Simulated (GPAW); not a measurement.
# MnBr2 (P-3m1) in GPAW: equation of state

How stiff is MnBr2 in PBEsol, and what volume does it want? The cell is scaled to several volumes.

All numbers are computed with GPAW 26.7.0; they aren't measurements. Logs are shortened: lines on timing, memory, paths and dates and some standing lists are left out, and cuts for length are marked. The log counts tension as positive stress, the text compression.

## (1) The crystal as given

The structure is trigonal, space group P-3m1 (No. 164). The conventional cell has a = 3.820 Å, b = 3.820 Å, c = 6.190 Å, α = 90.00°, β = 90.00°, γ = 120.00°. Br (site symmetry 3m) has 3 Mn at 2.69 Å as nearest neighbours. Mn (site symmetry -3m) is surrounded by 6 Br at 2.69 Å.

## (2) Equation of state, PBEsol, collinear spin, ferromagnetic start

run.py

```python
from ase import Atoms
from ase.eos import EquationOfState
from ase.io import Trajectory
from ase.units import GPa
from ase.parallel import parprint
from gpaw import GPAW, PW, setup_paths

setup_paths.insert(0, '.')

atoms = Atoms(['Br', 'Br', 'Mn'],
              cell=[[3.82, 0.0, 0.0],
                    [-1.91, 3.3082170425, 0.0],
                    [0.0, 0.0, 6.19]],
              scaled_positions=[[0.6666666667, 0.3333333333, 0.75],
                                [0.3333333333, 0.6666666667, 0.25],
                                [0.0, 0.0, 0.0]],
              pbc=True)
atoms.set_initial_magnetic_moments([0.0, 0.0, 4.0])

traj = Trajectory('eos.traj', 'w')
volumes, energies = [], []
for x in [0.94, 0.96, 0.98, 1.0, 1.02, 1.04, 1.06]:
    a = atoms.copy()
    a.set_cell(atoms.cell * x**(1 / 3), scale_atoms=True)
    calc = GPAW(mode=PW(600),
                xc='PBEsol',
                kpts={'size': (8, 8, 5), 'gamma': True},
                occupations={'name': 'fermi-dirac', 'width': 0.05},
                nbands=27,
                convergence={'density': 1e-05, 'energy': 1e-05},
                maxiter=150,
                txt=f'eos-{x:.2f}.txt')
    a.calc = calc
    energies.append(a.get_potential_energy(force_consistent=True))
    volumes.append(a.get_volume())
    p = -a.get_stress()[:3].mean() / GPa
    calc.write(f'eos-{x:.2f}.gpw')
    traj.write(a)
    parprint(f'{x:.2f} {volumes[-1]:10.4f} A^3 {energies[-1]:14.6f} eV {p:9.3f} GPa', flush=True)

v0, e0, B = EquationOfState(volumes, energies, eos='birchmurnaghan').fit()
parprint(f'V0 = {v0:.4f} A^3, E0 = {e0:.6f} eV, B0 = {B / GPa:.2f} GPa')
```

Potentials or basis: PAW data sets generated in the run's folder for this functional, pw.

Command:

```console
$ gpaw-setup -f PBEsol Br Mn
$ OMP_NUM_THREADS=1 mpirun -n 4 gpaw python run.py
```

Output:

```text
__  _  _
 | _ |_)|_||  |
 |__||  | ||/\| - 26.7.0

Input parameters:
  mode=PW(ecut=600.0),
  convergence={'density': 1e-05, 'energy': 1e-05},
  kpts=MonkhorstPack(size=(8, 8, 5), gamma=True),
  maxiter=150,
  nbands=27,
  occupations=Occupations(name='fermi-dirac', width=0.05),
  xc=XC(name='PBEsol')

Diagonalizing LCAO Hamiltonian
Converting LCAO to pw mode

            Br

        Br

       Mn

Atoms  # Å, Bohr magnetons
|   | symbol |         x |        y |        z |    initial magnetic moments |
|---|--------|-----------|----------|----------|-----------------------------|
| 0 |     Br |  1.871009 | 1.080228 | 4.547729 | ( 0.0000,  0.0000,  0.0000) |
| 1 |     Br | -0.000000 | 2.160456 | 1.515910 | ( 0.0000,  0.0000,  0.0000) |
| 2 |     Mn |  0.000000 | 0.000000 | 0.000000 | ( 0.0000,  0.0000,  4.0000) |

Unit cell  # Å
| periodic |         x |        y |        z |  lengths |     angles |
|----------|-----------|----------|----------|----------|------------|
|      yes |  3.742019 | 0.000000 | 0.000000 | 3.742019 |  90.000000 |
|      yes | -1.871009 | 3.240683 | 0.000000 | 3.742019 |  90.000000 |
|      yes |  0.000000 | 0.000000 | 6.063638 | 6.063638 | 120.000000 |

Number of symmetries: 12
Symmetry operations  # r_c * U_cc + t_c -> r_c
|    | kind |            matrix            |
|----|------|------------------------------|
|  0 |  σ   |  1, 1, 0,  0,-1, 0,  0, 0, 1 |
|  1 |  S6  |  1, 1, 0, -1, 0, 0,  0, 0,-1 |
|  2 |  E   |  1, 0, 0,  0, 1, 0,  0, 0, 1 |
|  3 |  C2  |  1, 0, 0, -1,-1, 0,  0, 0,-1 |
|  4 |  C2  |  0, 1, 0,  1, 0, 0,  0, 0,-1 |
|  5 |  C3  |  0, 1, 0, -1,-1, 0,  0, 0, 1 |
|  6 |  S6  |  0,-1, 0,  1, 1, 0,  0, 0,-1 |
|  7 |  σ   |  0,-1, 0, -1, 0, 0,  0, 0, 1 |
|  8 |  σ   | -1, 0, 0,  1, 1, 0,  0, 0, 1 |
|  9 |  i   | -1, 0, 0,  0,-1, 0,  0, 0,-1 |
| 10 |  C3  | -1,-1, 0,  1, 0, 0,  0, 0, 1 |
| 11 |  C2  | -1,-1, 0,  0, 1, 0,  0, 0,-1 |

BZ-sampling:
  Number of BZ points: 320
  Number of IBZ points: 40

  Monkhorst-Pack size: [8, 8, 5]
  Monkhorst-Pack shift: [0.0625, 0.0625, 0.0]

K-points  # in reciprocal-cell coordinates
|     |                                coordinates |     weight |
|-----|--------------------------------------------|------------|
|   0 | (  0.00000000,   0.00000000,   0.00000000) | 0.00312500 |
|   1 | (  0.00000000,   0.00000000,   0.20000000) | 0.00625000 |
|   2 | (  0.00000000,   0.00000000,   0.40000000) | 0.00625000 |
|   3 | (  0.12500000,   0.00000000,  -0.40000000) | 0.01875000 |
|   4 | (  0.12500000,   0.00000000,  -0.20000000) | 0.01875000 |
|   5 | (  0.12500000,   0.00000000,   0.00000000) | 0.01875000 |
|   6 | (  0.12500000,   0.00000000,   0.20000000) | 0.01875000 |
|   7 | (  0.12500000,   0.00000000,   0.40000000) | 0.01875000 |
|   8 | (  0.25000000,  -0.12500000,   0.00000000) | 0.01875000 |
|   9 | (  0.25000000,  -0.12500000,   0.20000000) | 0.03750000 |
| ... |                                            |            |
|  39 | (  0.50000000,   0.50000000,   0.40000000) | 0.01875000 |

Plane wave coefficients: 2479
Cutoff: 600.0 eV

Spin-components: 2 (collinear spins)
Bands:           27
Projectors:      16
Spin-degeneracy: 1
Datatype:        complex128

Parallelization:
  kpt:    4
  domain: 1
  band:   1

Density:
  Valence electrons: 29.0
  Components: 2
  Grid points: [24 24 35]
  Charge: 0.0  # |e|

Potential:
  Grid points: [24 24 35]

species:
  Br:
    name:    Bromine
    Z:       35.0
    valence: 7
    core:    28
    charge:  0.0  # [|e|]
    compensation charges:
      type: gauss
      rc: 0.35  # [Å]
      lmax: 2
    cutoffs:
      filter: 1.98  # [Å]
      core: 2.38  # [Å]
    projectors
    | kind |    occ | energy [eV] | rcut [Å] |
    |------|--------|-------------|----------|
    |   4s |  2.000 |     -20.120 |    1.111 |
    |   4p |  5.000 |      -7.856 |    1.111 |
    |    s |        |       7.091 |    1.111 |
    |    p |        |      19.355 |    1.111 |
    |    d |        |       0.000 |    1.111 |

    Using partial waves for Br as LCAO basis

  Mn:
    name:    Manganese
    Z:       25.0
    valence: 15
    core:    10
    charge:  0.0  # [|e|]
    compensation charges:
      type: gauss
      rc: 0.38  # [Å]
      lmax: 2
    cutoffs:
      filter: 2.14  # [Å]
      core: 0.86  # [Å]
    projectors
    | kind |    occ | energy [eV] | rcut [Å] |
    |------|--------|-------------|----------|
    |   3s |  2.000 |     -85.624 |    1.275 |
    |   4s |  2.000 |      -5.124 |    1.275 |
    |   3p |  6.000 |     -54.486 |    1.281 |
    |   4p |  0.000 |      -1.348 |    1.281 |
    |   3d |  5.000 |      -6.794 |    1.138 |
    |    d |        |      20.417 |    1.138 |

    Using partial waves for Mn as LCAO basis

Reference energy: -173194.025806  # eV

eigensolver:
  PPCG
  Converge bands: occupied
  niter=2

density mixing:
  MSR1-Mixer
  Pratt-step length: 0.05
  Maximum mixing coefficient: 0.75
  Old densities: 10
  SVD Regularization: 0.005
  Good broyden scale: 1.0
  Trust region scale: 1.0
  Backstep threshold: 4.0
  History deletion threshold: 6.0
  Fourier metric: weight=20.0, sigma=0.015

occupation numbers:
  Fermi-Dirac:
    width: 0.0500  # eV

poisson solver:
  ecut: 4800.0  # eV

xc functional:
  name: PBEsol with 2 nearest neighbor stencil

convergence criteria:
- Maximum integral of absolute [dens]ity change: 1e-05 electrons / valence electron
- Maximum [total energy] change in last 3 cyles: 1e-05 eV / valence electron
- Maximum integral of absolute [eigenst]ate change: 4e-08 eV^2 / valence electron
maximum number of iterations: 150

SCF iterations
|iter     | |      energy | eigst |  dens |  magmom |
|---------|-|-------------|-------|-------|---------|
|iter:   1| |  -15.991295 | -0.15 |       |  +4.0019|
|iter:   2| |  -15.959150 | -2.25 | -1.12 |  +4.0517|
|iter:   3| |  -16.033264 | -2.68 | -1.15 |  +4.6378|
|iter:   4| |  -16.020288 | -2.98 | -1.51 |  +4.9217|
|iter:   5| |  -16.021655 | -3.93 | -2.18 |  +4.9862|
|iter:   6| |  -16.021688 | -4.93 | -2.70 |  +4.9983|
|iter:   7| |  -16.021710c| -6.07 | -3.16 |  +5.0023|
|iter:   8| |  -16.021713c| -7.15 | -3.60 |  +5.0000|
|iter:   9| |  -16.021713c| -7.52c| -4.33 |  +5.0000|
|iter:  10| |  -16.021713c| -7.93c| -4.88 |  +5.0000|
|iter:  11| |  -16.021713c| -8.66c| -5.51c|  +5.0000|

Converged in 11 steps
Energy contributions relative to reference atoms: (reference = -173194.025806)

Energy contributions:
  Kinetic:          26.207789
  Coulomb:         -22.485022
  Zero:              0.079916
  External:          0.000000
  Xc:              -19.824395
  Entropy:          -0.000001
  Spinorbit:         0.000000
  ----------------------------
  Free energy:     -16.021714
  Extrapolated:    -16.021713

dipole moment: (-4.116366, -7.129754, -13.340473)  # |e|*Ang

Total magnetic moment: (0.000000, 0.000000, 4.999995)

Local magnetic moments
|        x |        y |        z |
|----------|----------|----------|
| 0.000000 | 0.000000 | 0.107736 |  # Br   0
| 0.000000 | 0.000000 | 0.107736 |  # Br   1
| 0.000000 | 0.000000 | 4.285405 |  # Mn   2

Fermi level: 4.296
Eigenvalues  # (at kpt = [0.000, 0.000, 0.000])
| band index |      eig [eV] | occ [0-1] |      eig [eV] | occ [0-1] |
|------------|---------------|-----------|---------------|-----------|
|          0 |       -77.115 |     1.000 |       -72.362 |     1.000 |
|        ... |               |           |               |           |
|          7 |        -0.222 |     1.000 |         1.069 |     1.000 |
|          8 |        -0.222 |     1.000 |         1.069 |     1.000 |
|          9 |         1.308 |     1.000 |         2.208 |     1.000 |
|         10 |         1.308 |     1.000 |         2.208 |     1.000 |
|         11 |         1.592 |     1.000 |         2.345 |     1.000 |
|         12 |         2.038 |     1.000 |         5.301 |     0.000 |
|         13 |         2.038 |     1.000 |         5.303 |     0.000 |
|         14 |         2.185 |     1.000 |         5.435 |     0.000 |
|         15 |         3.624 |     1.000 |         6.422 |     0.000 |
|         16 |         3.624 |     1.000 |         6.422 |     0.000 |
|         17 |         6.459 |     0.000 |         7.186 |     0.000 |
|         18 |         8.039 |     0.000 |         8.536 |     0.000 |
|         19 |        11.394 |     0.000 |        12.186 |     0.000 |
|         20 |        11.394 |     0.000 |        12.186 |     0.000 |
|         21 |        13.532 |     0.000 |        14.378 |     0.000 |
|        ... |               |           |               |           |
|         26 |        15.553 |     0.000 |        16.204 |     0.000 |

Gap: 1.078 eV
Transition (v -> c):
  (s=0, k=2, n=16, [0.00, 0.00, 0.40]) -> (s=1, k=37, n=12, [0.50, 0.50, 0.00])
Direct/indirect transitions are different
Direct gap: 1.148 eV
Transition at: (s=0->1, k=37, n=16, [0.50, 0.50, 0.00])

Stress tensor  # eV/Ang^3
|         x |         y |         z |
|-----------|-----------|-----------|
| -0.012457 |  0.000000 |  0.000000 |
|  0.000000 | -0.012457 |  0.000000 |
|  0.000000 |  0.000000 | -0.010198 |

# Writing to eos-0.94.gpw (mode='')
```

stdout:

```text
0.94    73.5319 A^3     -16.021714 eV     1.875 GPa
0.96    75.0964 A^3     -16.034522 eV     0.744 GPa
0.98    76.6609 A^3     -16.036887 eV    -0.265 GPa
1.00    78.2254 A^3     -16.029937 eV    -1.165 GPa
1.02    79.7899 A^3     -16.014672 eV    -1.968 GPa
1.04    81.3545 A^3     -15.992005 eV    -2.684 GPa
1.06    82.9190 A^3     -15.962742 eV    -3.321 GPa
V0 = 76.2511 A^3, E0 = -16.037212 eV, B0 = 47.86 GPa
```

Run time: 1.9 min. Hardware: 4 MPI ranks of Intel Xeon 6975P-C (Granite Rapids), shared host; peak memory 0.35 GiB.

What came out:

```yaml
Equilibrium_volume: 25.42 Å³/atom
Bulk_modulus_at_fixed_shape_and_positions: 48 GPa
Pressure_derivative_of_the_bulk_modulus: 4.6
```

Energy against volume, from the lowest point:
```csv
volume (Å³/atom),energy (meV/atom)
24.511,5.06
25.032,0.79
25.554,0.00
26.075,2.32
26.597,7.41
27.118,14.96
27.640,24.71
```

Caveat: the cell was scaled at fixed shape and fractional positions, which overstates the stiffness of a crystal with free parameters, most of all of layers and chains; this functional lacks dispersion, which binds the layers, so the pressure and a relaxed spacing across them are unreliable.
